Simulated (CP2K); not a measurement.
**Al2O3: single point with PBE**

Crystal: Al2O3.

```
CELL_PARAMETERS angstrom
5.28129 0.00000 0.00000
2.16224 4.81838 0.00000
-1.83722 -1.18928 4.65786
ATOMIC_POSITIONS crystal
Al 0.74202 0.92725 0.41896
Al 0.25798 0.07275 0.58104
Al 0.92725 0.74202 0.91896
Al 0.07275 0.25798 0.08104
O 0.39269 0.18062 0.35495
O 0.95736 0.04264 0.25000
O 0.81938 0.60731 0.14505
O 0.60731 0.81938 0.64505
O 0.04264 0.95736 0.75000
O 0.18062 0.39269 0.85495
```

The cell comes from a database or a generator and needn't be the stable form of this composition.

| Quantity | Value |
| --- | --- |
| Program | CP2K 2026.2 |
| Task | single point |
| Functional | PBE |
| Potentials or basis | POTENTIAL_UZH Al GTH-SCAN-q3, O GTH-SCAN-q6; DZVP-MOLOPT-SR-GTH basis |
| Density cutoff | 8163 eV |
| k mesh | 5 × 5 × 5 |
| Occupations | fermi-dirac, width 0.05 eV |
| Spin | no spin polarisation |
| SCF solver | diagonalisation with k points |
| Quickstep method | GPW |
| EPS_DEFAULT | 1.0E-9 |
| EPS_SCF | 1.0E-6 |
| MAX_SCF | 100 |
| SCF_GUESS | ATOMIC |
| k points reduced by the point group | yes |
| Mesh centred on Gamma | yes |
| CHOLESKY | OFF |
| EPS_EIGVAL | 1.0E-7 |
| MIXING METHOD | BROYDEN_MIXING |
| MIXING ALPHA | 0.4 |
| NBUFFER | 8 |
| NGRIDS | 5 |
| Basis sets | Al DZVP-MOLOPT-SR-GTH-q3, O DZVP-MOLOPT-SR-GTH-q6 |
| Potentials | Al GTH-SCAN-q3 of POTENTIAL_UZH, O GTH-SCAN-q6 of POTENTIAL_UZH |
| ADDED_MOS | [26] |
| REL_CUTOFF (Ry) | 60 Ry |
| MIXING BETA (1/bohr) | 1.5 1/bohr |
| CUTOFF of the grids | 600 Ry |

The pressure is -1.7 GPa and the largest force is 0.138 eV/Å. The band gap on the k mesh is 4.78 eV, direct and the mulliken charges are Al +1.02; O -0.64, -0.76 e. The hirshfeld charges are Al +0.48; O -0.34, -0.29 e.

Forces on the atoms (eV/Å):
```
Al  -0.015 -0.053  0.037
Al   0.015  0.053 -0.037
Al  -0.054  0.008  0.037
Al   0.054 -0.008 -0.037
O   -0.047 -0.119 -0.004
O    0.053 -0.084  0.034
O    0.126 -0.007  0.057
O    0.047  0.119  0.004
O   -0.053  0.084 -0.034
O   -0.126  0.007 -0.057
```

Stress tensor (GPa, compression positive):
```
-1.67  0.09  0.30
 0.09 -1.76  0.20
 0.30  0.20 -1.59
```

Levels at points of the mesh, in eV from the valence-band top:
```tsv
k point	band 22	band 23	band 24	band 25	band 26	band 27
(0.00, 0.00, 0.00)	-0.61	-0.14	0.00	4.78	8.41	9.40
```

Run time: 66 s on 1 thread of Arm Neoverse V1, with other jobs on the host, peak memory 0.57 GiB.

Caveat: Mulliken charges move with the basis; the potentials were made for another functional, which shifts forces and pressure; the basis of atomic orbitals isn't converged, which shifts pressures, moduli and gaps. A hybrid or GW would open this gap; PBE tends to underestimate it.
